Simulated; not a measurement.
Geometry optimisation: input, command and trajectory.

```yaml
crystal:
  lattice:
    - [-3.9288069975, -3.9288069975, -3.9288069975]
    - [-3.9288069975, 3.9288069975, 3.9288069975]
    - [3.9288069975, 3.9288069975, -3.9288069975]
  atoms:
    - { symbol: Zn, position: [0.75, 0.0, 0.25] }
    - { symbol: Zn, position: [0.5, 0.0, 0.5] }
    - { symbol: Zn, position: [0.25, 0.0, 0.75] }
    - { symbol: Zn, position: [0.75, 0.5, 0.75] }
    - { symbol: Zn, position: [0.75, 0.25, 0.0] }
    - { symbol: Zn, position: [0.5, 0.25, 0.25] }
    - { symbol: Zn, position: [0.25, 0.25, 0.5] }
    - { symbol: Zn, position: [0.0, 0.25, 0.75] }
    - { symbol: Zn, position: [0.0, 0.0, 0.0] }
    - { symbol: Zn, position: [0.75, 0.75, 0.5] }
    - { symbol: Zn, position: [0.5, 0.75, 0.75] }
    - { symbol: Zn, position: [0.5, 0.5, 0.0] }
    - { symbol: Zn, position: [0.25, 0.5, 0.25] }
    - { symbol: Zn, position: [0.0, 0.5, 0.5] }
    - { symbol: Zn, position: [0.25, 0.75, 0.0] }
    - { symbol: Zn, position: [0.0, 0.75, 0.25] }
    - { symbol: Li, position: [0.5256997894, 0.0526767341, 0.0211113953] }
basis:
  ecutwfc: 420
  xc_grid: 2
kpoints:
  mp_grid: { grid: [4, 4, 4], shift: [0.5, 0.5, 0.5] }
hamiltonian:
  xc: pbe
scf:
  occupations: { method: gaussian, width: 0.1 }
output:
  forces: true
  stress: false
  eigenvalues: true
  write_density: true
  write_potential: true
  elf: true
  volumetric_format: npy
relax:
  adjacent_minimum: "off"
  f_tol: 0.02
  max_steps: 60
```

```bash
dft run input.yaml --threads 4 --pin off --max-ram 8192MiB --backend cpu --events-out ev --progress --plain --runs-dir out
```

The calculation used an electronic-structure code, DFT PBE, scalar-relativistic, plane waves, PAW.

The cell holds a point defect: Li interstitial, neutral.

Of 21 frames 10 are shown, positions in Å and forces in eV/Å; the SCF threshold varies from step to step.

```xyz
17
Lattice="-3.9288 -3.9288 -3.9288 -3.9288 3.9288 3.9288 3.9288 3.9288 -3.9288" Properties=species:S:1:pos:R:3:forces:R:3 pbc="T T T" step=1 free_energy_over_end_meV_per_atom=197.77
Zn   -1.9644   -1.9644   -3.9288    0.2628   -0.2194   -2.2419
Zn    0.0000    0.0000   -3.9288   -0.0208    0.0406   -0.0096
Zn    1.9644    1.9644   -3.9288    0.3176   -0.2653    2.6363
Zn   -1.9644    1.9644   -3.9288   -0.0543    0.0455    0.0059
Zn   -3.9288   -1.9644   -1.9644   -5.3186   -0.6074   -0.0735
Zn   -1.9644    0.0000   -1.9644    0.6253    4.6865   -0.0632
Zn    0.0000    1.9644   -1.9644   -0.0252    0.0452    0.0059
Zn    1.9644    3.9288   -1.9644   -0.0538    0.0164    0.0059
Zn    0.0000    0.0000    0.0000   -0.0304    0.0309    0.0064
Zn   -3.9288    1.9644   -1.9644   -0.0383    0.0479    0.0055
Zn   -1.9644    3.9288   -1.9644    0.1299   -1.2119   -0.0130
Zn   -3.9288    0.0000    0.0000    0.0602   -0.0661   -0.0908
Zn   -1.9644    1.9644    0.0000   -0.0540    0.0458    0.0000
Zn    0.0000    3.9288    0.0000    0.0505   -0.0564    0.0876
Zn   -3.9288    1.9644    1.9644    1.0486   -0.0920   -0.0110
Zn   -1.9644    3.9288    1.9644   -0.0561    0.0353    0.0055
Li   -2.1894   -1.7755   -1.9414    3.1563   -2.4751   -0.2561
17
Lattice="-3.9288 -3.9288 -3.9288 -3.9288 3.9288 3.9288 3.9288 3.9288 -3.9288" Properties=species:S:1:pos:R:3:forces:R:3 pbc="T T T" step=3 free_energy_over_end_meV_per_atom=54.47
Zn   -1.9137   -2.0069   -4.1191    0.0969   -0.0814   -0.4554
Zn   -0.0126    0.0261   -3.9351    0.0083    0.0228   -0.0144
Zn    2.0186    1.9190   -3.7213    0.1044   -0.0876    0.5434
Zn   -1.9989    1.9943   -3.9298   -0.0519    0.0492   -0.0087
Zn   -4.2008   -2.0253   -1.9718   -1.2343   -0.1394   -0.0168
Zn   -1.8953    0.2622   -1.9714    0.1484    1.0564   -0.0149
Zn    0.0017    1.9989   -1.9612    0.1164    0.0823    0.0019
Zn    1.9244    3.9282   -1.9612   -0.0914   -0.1030    0.0025
Zn   -0.0192    0.0195    0.0040   -0.0058    0.0082    0.0024
Zn   -3.9239    1.9900   -1.9602    0.1006    0.0164    0.0095
Zn   -1.9244    3.8031   -1.9685    0.0683   -0.2184   -0.0070
Zn   -3.8888   -0.0436   -0.0601    0.0937   -0.0953   -0.1092
Zn   -1.9999    1.9934    0.0003   -0.0595    0.0429   -0.0145
Zn    0.0338    3.8914    0.0581    0.0852   -0.0865    0.1033
Zn   -3.8174    1.9326    1.9605    0.1769   -0.0515   -0.0063
Zn   -1.9955    3.9237    1.9685   -0.0256   -0.0815    0.0087
Li   -2.1503   -1.8092   -1.9459    0.4695   -0.3338   -0.0246
17
Lattice="-3.9288 -3.9288 -3.9288 -3.9288 3.9288 3.9288 3.9288 3.9288 -3.9288" Properties=species:S:1:pos:R:3:forces:R:3 pbc="T T T" step=5 free_energy_over_end_meV_per_atom=16.63
Zn   -1.7118   -2.1095   -4.1091    0.1160   -0.0006   -0.0128
Zn    0.0143    0.1595   -4.0305    0.0254    0.0579   -0.0453
Zn    2.2271    1.8087   -3.7188    0.1194   -0.0040    0.0183
Zn   -2.1265    2.0624   -3.9012   -0.0374   -0.0011    0.0191
Zn   -4.5914   -2.0769   -1.9788   -0.3044    0.0485    0.0064
Zn   -1.7312    0.3978   -1.9822    0.1199    0.0772   -0.0016
Zn    0.1218    2.0238   -1.9573    0.0340    0.0017   -0.0004
Zn    1.8212    3.8236   -1.9565   -0.0159   -0.0676   -0.0012
Zn   -0.0188    0.1297    0.0834    0.0244    0.0581    0.0448
Zn   -3.8348    2.0479   -1.9571    0.0250   -0.0010    0.0022
Zn   -1.7580    3.8423   -1.9727    0.1195    0.0127    0.0004
Zn   -3.7547   -0.2076   -0.2231    0.0078   -0.0200   -0.0198
Zn   -2.1294    2.0599   -0.0387   -0.0376   -0.0039   -0.0287
Zn    0.1739    3.7201    0.2306    0.0101   -0.0219    0.0219
Zn   -3.9363    1.9340    1.9626   -0.0087    0.0161    0.0000
Zn   -2.1123    3.9194    1.9744   -0.0365   -0.0056    0.0025
Li   -2.4152   -1.7375   -1.9393   -0.1621   -0.1464   -0.0059
17
Lattice="-3.9288 -3.9288 -3.9288 -3.9288 3.9288 3.9288 3.9288 3.9288 -3.9288" Properties=species:S:1:pos:R:3:forces:R:3 pbc="T T T" step=8 free_energy_over_end_meV_per_atom=0.96
Zn   -1.5639   -1.9549   -3.9828   -0.0003    0.0012    0.0105
Zn    0.1354    0.2740   -4.1820   -0.0073    0.0068   -0.0050
Zn    2.3522    1.9733   -3.8718   -0.0014    0.0015   -0.0107
Zn   -2.1266    1.9805   -3.7026    0.0065   -0.0064   -0.0014
Zn   -5.0224   -1.9681   -1.9660    0.0165   -0.0007    0.0000
Zn   -1.6016    0.0678   -1.9636   -0.0036   -0.0106    0.0002
Zn    0.0319    1.9496   -1.9554   -0.0022    0.0006    0.0000
Zn    1.7676    3.7175   -1.9627    0.0024   -0.0002   -0.0010
Zn    0.1354    0.2699    0.2543   -0.0074    0.0066    0.0059
Zn   -3.8971    2.0114   -1.9684   -0.0011    0.0007    0.0001
Zn   -1.5387    3.8856   -1.9629    0.0023    0.0104   -0.0001
Zn   -3.7925   -0.2596   -0.2728   -0.0054   -0.0030   -0.0051
Zn   -2.1387    1.9799   -0.2225    0.0054   -0.0063    0.0005
Zn    0.1364    3.6731    0.2739   -0.0059   -0.0026    0.0060
Zn   -3.7820    2.0034    1.9715   -0.0271    0.0012    0.0003
Zn   -2.1034    4.1661    1.9666    0.0082   -0.0032   -0.0010
Li   -2.7541   -1.9724   -1.9670    0.0200    0.0037    0.0007
17
Lattice="-3.9288 -3.9288 -3.9288 -3.9288 3.9288 3.9288 3.9288 3.9288 -3.9288" Properties=species:S:1:pos:R:3:forces:R:3 pbc="T T T" step=10 free_energy_over_end_meV_per_atom=0.92
Zn   -1.5585   -1.9524   -3.9897    0.0065   -0.0017   -0.0056
Zn    0.1392    0.2771   -4.1651    0.0010   -0.0003    0.0035
Zn    2.3436    1.9768   -3.8659    0.0063   -0.0018    0.0073
Zn   -2.1223    1.9662   -3.7071   -0.0006    0.0037   -0.0026
Zn   -5.0094   -1.9882   -1.9694   -0.0139   -0.0096   -0.0011
Zn   -1.6439    0.0671   -1.9628    0.0054    0.0110   -0.0004
Zn    0.0353    1.9090   -1.9446   -0.0016    0.0011   -0.0007
Zn    1.7113    3.7317   -1.9637   -0.0047    0.0064    0.0004
Zn    0.1408    0.2681    0.2367    0.0011    0.0005   -0.0034
Zn   -3.8936    2.0892   -1.9747   -0.0028    0.0022    0.0009
Zn   -1.4959    3.8757   -1.9632    0.0090    0.0010   -0.0001
Zn   -3.7994   -0.2694   -0.2925    0.0005   -0.0016    0.0065
Zn   -2.1500    1.9668   -0.2162   -0.0009    0.0033    0.0034
Zn    0.1306    3.6692    0.2924    0.0012   -0.0017   -0.0068
Zn   -3.7961    2.0452    1.9783    0.0176   -0.0054   -0.0009
Zn   -2.0581    4.1660    1.9646   -0.0001    0.0008    0.0006
Li   -2.7359   -2.0008   -1.9712   -0.0240   -0.0080   -0.0011
17
Lattice="-3.9288 -3.9288 -3.9288 -3.9288 3.9288 3.9288 3.9288 3.9288 -3.9288" Properties=species:S:1:pos:R:3:forces:R:3 pbc="T T T" step=12 free_energy_over_end_meV_per_atom=0.87
Zn   -1.5423   -1.9512   -3.9857    0.0069   -0.0051   -0.0218
Zn    0.1430    0.2841   -4.1353    0.0096   -0.0074    0.0086
Zn    2.3435    1.9787   -3.8698    0.0095   -0.0054    0.0213
Zn   -2.1167    1.9548   -3.6991   -0.0176    0.0101    0.0008
Zn   -5.0177   -2.0178   -1.9734   -0.0288   -0.0011    0.0005
Zn   -1.6929    0.0562   -1.9626    0.0046    0.0153   -0.0003
Zn    0.0315    1.8574   -1.9341    0.0022    0.0057   -0.0067
Zn    1.6408    3.7368   -1.9648   -0.0066    0.0005    0.0023
Zn    0.1458    0.2698    0.2063    0.0095   -0.0054   -0.0086
Zn   -3.8971    2.1945   -1.9811   -0.0008    0.0014    0.0036
Zn   -1.4300    3.8791   -1.9635    0.0036   -0.0149    0.0006
Zn   -3.8063   -0.2901   -0.3109    0.0114   -0.0009    0.0109
Zn   -2.1617    1.9553   -0.2223   -0.0129    0.0094   -0.0005
Zn    0.1254    3.6562    0.3091    0.0112   -0.0019   -0.0124
Zn   -3.7919    2.0960    1.9860    0.0391    0.0031   -0.0009
Zn   -1.9949    4.1783    1.9633   -0.0182    0.0086    0.0026
Li   -2.7408   -2.0408   -1.9763   -0.0228   -0.0123    0.0001
17
Lattice="-3.9288 -3.9288 -3.9288 -3.9288 3.9288 3.9288 3.9288 3.9288 -3.9288" Properties=species:S:1:pos:R:3:forces:R:3 pbc="T T T" step=14 free_energy_over_end_meV_per_atom=0.79
Zn   -1.5264   -1.9604   -3.9758   -0.0034   -0.0002    0.0014
Zn    0.1447    0.2867   -4.1107   -0.0025    0.0052    0.0012
Zn    2.3604    1.9692   -3.8770    0.0009   -0.0018   -0.0026
Zn   -2.1308    1.9589   -3.6871   -0.0003   -0.0138   -0.0147
Zn   -5.0389   -2.0306   -1.9723   -0.0067    0.0007    0.0008
Zn   -1.7204    0.0473   -1.9644   -0.0108   -0.0063    0.0000
Zn    0.0219    1.8326   -1.9435    0.0071    0.0059   -0.0069
Zn    1.6090    3.7310   -1.9624    0.0010   -0.0025    0.0018
Zn    0.1464    0.2766    0.1802   -0.0042    0.0064   -0.0020
Zn   -3.9052    2.2662   -1.9786   -0.0106    0.0038    0.0039
Zn   -1.3861    3.8872   -1.9629   -0.0065    0.0128    0.0019
Zn   -3.8022   -0.3132   -0.3128    0.0065    0.0041   -0.0017
Zn   -2.1691    1.9564   -0.2352    0.0040   -0.0136    0.0122
Zn    0.1270    3.6318    0.3113    0.0055    0.0019    0.0030
Zn   -3.7722    2.1306    1.9856   -0.0020   -0.0032   -0.0027
Zn   -1.9607    4.1959    1.9670    0.0024    0.0081    0.0006
Li   -2.7597   -2.0689   -1.9756    0.0195   -0.0077    0.0037
17
Lattice="-3.9288 -3.9288 -3.9288 -3.9288 3.9288 3.9288 3.9288 3.9288 -3.9288" Properties=species:S:1:pos:R:3:forces:R:3 pbc="T T T" step=17 free_energy_over_end_meV_per_atom=0.63
Zn   -1.5080   -1.9686   -3.9607    0.0225    0.0068   -0.0142
Zn    0.1634    0.3012   -4.0554    0.0170   -0.0035   -0.0001
Zn    2.4238    1.9572   -3.8852    0.0196    0.0078    0.0069
Zn   -2.2038    1.9116   -3.6934   -0.0092    0.0054    0.0305
Zn   -5.0552   -2.0354   -1.9621    0.0082    0.0133    0.0022
Zn   -1.7678    0.0292   -1.9685    0.0232   -0.0128   -0.0016
Zn    0.0078    1.8071   -1.9935   -0.0277    0.0029    0.0261
Zn    1.5633    3.7338   -1.9488   -0.0030    0.0100   -0.0051
Zn    0.1527    0.3209    0.1184    0.0174   -0.0112    0.0030
Zn   -3.9120    2.4576   -1.9607    0.0306    0.0077   -0.0129
Zn   -1.3494    3.8784   -1.9549   -0.0249   -0.0113   -0.0052
Zn   -3.7997   -0.3574   -0.3039   -0.0162   -0.0104    0.0001
Zn   -2.1861    1.9007   -0.2401   -0.0204    0.0106   -0.0274
Zn    0.1200    3.5612    0.3139   -0.0125   -0.0104   -0.0025
Zn   -3.7601    2.1794    1.9626   -0.0024    0.0011    0.0021
Zn   -1.8907    4.2434    1.9780    0.0085   -0.0230   -0.0076
Li   -2.7604   -2.1230   -1.9598   -0.0307    0.0170    0.0058
17
Lattice="-3.9288 -3.9288 -3.9288 -3.9288 3.9288 3.9288 3.9288 3.9288 -3.9288" Properties=species:S:1:pos:R:3:forces:R:3 pbc="T T T" step=19 free_energy_over_end_meV_per_atom=0.27
Zn   -1.4785   -1.9493   -3.9605    0.0187   -0.0094   -0.0264
Zn    0.2260    0.3272   -3.9981    0.0156    0.0107    0.0255
Zn    2.5021    1.9743   -3.8954   -0.0174   -0.0125    0.0072
Zn   -2.2701    1.8328   -3.6895   -0.0099    0.0033    0.0318
Zn   -5.0760   -2.0319   -1.9544    0.0229    0.0474    0.0133
Zn   -1.7614   -0.0056   -1.9676   -0.0157    0.0073    0.0011
Zn   -0.0228    1.8208   -1.9881   -0.0312   -0.0470    0.0120
Zn    1.5349    3.7394   -1.9514   -0.0024   -0.0062   -0.0160
Zn    0.2045    0.3518    0.0737    0.0290   -0.0067   -0.0116
Zn   -3.9064    2.6293   -1.9557    0.0081   -0.0120    0.0127
Zn   -1.3979    3.8652   -1.9547    0.0069   -0.0317   -0.0139
Zn   -3.8252   -0.4066   -0.2799    0.0066   -0.0077   -0.0355
Zn   -2.2290    1.8312   -0.2469   -0.0262    0.0052   -0.0319
Zn    0.0977    3.4872    0.2908    0.0139    0.0127    0.0331
Zn   -3.7508    2.1761    1.9407    0.0166    0.0259    0.0115
Zn   -1.8373    4.2926    1.9683    0.0039   -0.0089   -0.0030
Li   -2.7720   -2.1371   -1.9455   -0.0396    0.0297   -0.0097
17
Lattice="-3.9288 -3.9288 -3.9288 -3.9288 3.9288 3.9288 3.9288 3.9288 -3.9288" Properties=species:S:1:pos:R:3:forces:R:3 pbc="T T T" step=21 free_energy_over_end_meV_per_atom=0.00
Zn   -1.4458   -1.9472   -3.9579    0.0027   -0.0042    0.0028
Zn    0.2490    0.3413   -3.9768    0.0061   -0.0046    0.0002
Zn    2.4994    1.9784   -3.9003   -0.0020   -0.0033   -0.0028
Zn   -2.2751    1.8160   -3.6720   -0.0027   -0.0007   -0.0033
Zn   -5.0882   -2.0326   -1.9584   -0.0056   -0.0006   -0.0008
Zn   -1.7767   -0.0205   -1.9626   -0.0030   -0.0032    0.0003
Zn   -0.0477    1.8067   -1.9633   -0.0023    0.0045    0.0006
Zn    1.5095    3.7382   -1.9654   -0.0073    0.0043   -0.0008
Zn    0.2489    0.3400    0.0539    0.0065   -0.0057   -0.0010
Zn   -3.9179    2.6855   -1.9588    0.0013    0.0047   -0.0022
Zn   -1.3848    3.8693   -1.9638   -0.0011   -0.0019   -0.0004
Zn   -3.8299   -0.4398   -0.2882    0.0000   -0.0063   -0.0021
Zn   -2.2625    1.8184   -0.2540   -0.0037    0.0009    0.0029
Zn    0.0992    3.4805    0.2912   -0.0012   -0.0015    0.0013
Zn   -3.7400    2.2028    1.9578    0.0102    0.0083    0.0047
Zn   -1.8131    4.3122    1.9636   -0.0010    0.0053    0.0013
Li   -2.7865   -2.1518   -1.9594    0.0030    0.0039   -0.0006
```

It took 12 min on 4 threads of Intel(R) Xeon(R) Platinum 8488C (Sapphire Rapids), with other jobs on the host, peak memory 1.4 GiB.